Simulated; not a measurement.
Crystal: LaP.

```
La P
1.0
     0.00000    3.01250    3.01250
     3.01250    0.00000    3.01250
     3.01250    3.01250    0.00000
La P
1 1
Direct
  0.00000 0.00000 0.00000
  0.50000 0.50000 0.50000
```

| Item | Value |
| --- | --- |
| Program | unnamed code |
| Task | relaxation of cell and atoms |
| Functional | BLYP |
| Potentials or basis | built-in PAW |
| Cutoff | 420 eV (not typed: the program's choice for these potentials) |
| k mesh | 8 × 8 × 8 |
| Occupations | fermi-dirac, width 0.05 eV |
| Spin | no spin polarisation |

At the start: volume 27.34 Å³/atom.

Q: Where does the relaxation end?

A: It ends after 3 steps and the volume is 29.16 Å³/atom (+6.7 %); space group Fm-3m (No. 225, to 0.05 Å).

Step by step:
```
step  energy change (eV)  largest force (eV/Å)  volume (Å³)
   1              0.0000                0.0000        54.68
   2             -0.0525                0.0000        58.33
   3             -0.0529                0.0000        58.33
```

Final structure:
```
La P
1.0
     0.00000    3.07812    3.07812
     3.07812    0.00000    3.07812
     3.07812    3.07812    0.00000
La P
1 1
Direct
  0.00000 0.00000 0.00000
  0.50000 0.50000 0.50000
```

Caveat: the plane-wave basis is chosen anew once the cell has moved, so the energies of steps on either side of that aren't comparable; the PAW data sets come from PBE, with cores solved anew for the run's functional, which leaves a small shift of forces and pressure.

The BLYP cell relaxation behind this (2 atoms in its input) took 4.1 s of wall time on 2 threads of Intel Xeon Platinum 8259CL (Skylake/Cascade Lake), with a peak memory of 0.4 GiB. Launch command: `dft run input.yaml --threads 2 --pin off --max-ram 5632MiB --backend cpu --events-out ev --progress --plain --runs-dir out`. The host was shared, and the program was a development build.
